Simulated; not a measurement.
## Cr: the effect of functional

Crystal: Cr.

```
CELL_PARAMETERS angstrom
1.14705 -2.46703 0.00000
1.14705 2.46703 0.00000
0.00000 0.00000 4.06431
ATOMIC_POSITIONS crystal
Cr 0.87053 0.12947 0.75000
Cr 0.12947 0.87053 0.25000
```

This isn't the form of Cr at room conditions, which is bcc.

Alike in all runs:

```yaml
Program: an electronic-structure code
Task: equation of state
Potentials_or_basis: all-electron LAPW, scalar-relativistic
Basis_error_allowed: 0.001 eV/atom
k_mesh: 13 × 13 × 7
Occupations: fermi-dirac, width 0.05 eV
Spin: collinear spin, ferromagnetic start
Starting_moments: "[3.0, 3.0] μB"
```

| functional | V0 of scaled cells (Å³/atom) | B0 (GPa) |
| --- | --- | --- |
| LDA | 11.10 | 279 |
| PBEsol | 11.42 | 260 |
| r2SCAN | ? | ? |

Task: What does the run with functional r2SCAN give?

Result: V0 of scaled cells 11.60 Å³/atom; B0 256 GPa.

Caveats: the cell was scaled at fixed shape and fractional positions, which overstates the stiffness of a crystal with free parameters, most of all of layers and chains; the starting moments weren't kept.

Wall time of the runs with 2 atoms in the input: LDA equation of state, 9 min; PBEsol equation of state, 9.8 min; r2SCAN equation of state, 17 min. They ran on 2 threads of Arm Neoverse N1. This isn't a like-for-like benchmark. The hosts were shared with other jobs. The program was a development build.
